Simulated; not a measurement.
**In₃GaN₄: the gap against volume**

In₃GaN₄, P3m1, a = 3.455 Å, c = 11.249 Å. The structure is a Materials Project entry; whether it is the stable form wasn't checked. The program: r2SCAN, PAW, 500 eV, Γ-centred 12×12×4 mesh on 8 atoms, Gaussian smearing 0.01 eV; no spin polarisation. Shape and atoms are relaxed at each volume; x = ln(V/V0) with V0 = 14.537 Å³/atom. The gap is read at the mesh points alone.

```tsv
x	gap y (eV)
-0.0619	0.466
-0.0305	0.375
0.0000	0.278
0.0296	0.178
0.0583	?
```

Question: Fit a straight line to the other rows, give the volume deformation potential of the gap and its pressure coefficient, and predict the missing gap. B0 = 148.5 GPa.

Answer: Means x = -0.01570, y = 0.32425; Σ(Δx)² = 0.004652, ΣΔxΔy = -0.01465; the slope is their ratio. y = 0.2748 − 3.149 x. The slope is the deformation potential a = dE_g/d ln V = -3.15 eV, and dE_g/dP = −a/B0 = 21.2 meV/GPa. With a term in x² added, the coefficient of x becomes -3.278, 4 % more, which shows how far this figure hangs on the form. At x = 0.0583 the fit asked for gives 0.091 eV. The run gave 0.076 eV, so the fit is 0.015 eV too high, 3.8 % of the span of the series, against an rms of 0.004 eV on the fitted rows. The row lies outside the fitted range. With a term in x² added, a fit to the same known rows predicts 0.074 eV, so most of the miss is curvature that the known rows already hold.

Semilocal functionals give gaps under the measured ones; changes of the gap mostly carry over better.

Wall-clock times with 8 atoms in the input, where recorded: r2SCAN fixed-volume relaxation (4 runs), 2 to 2.6 min each; r2SCAN cell relaxation, 3.4 min. They ran on 2 threads of Arm Neoverse V2. Launch command: `dft run input.yaml --threads 2 --pin off --max-ram 5120MiB --backend cpu --events-out ev --progress --plain --runs-dir out`. Each time covers all that its run computed. The hosts were shared, so the times are rough. The program was a development build.
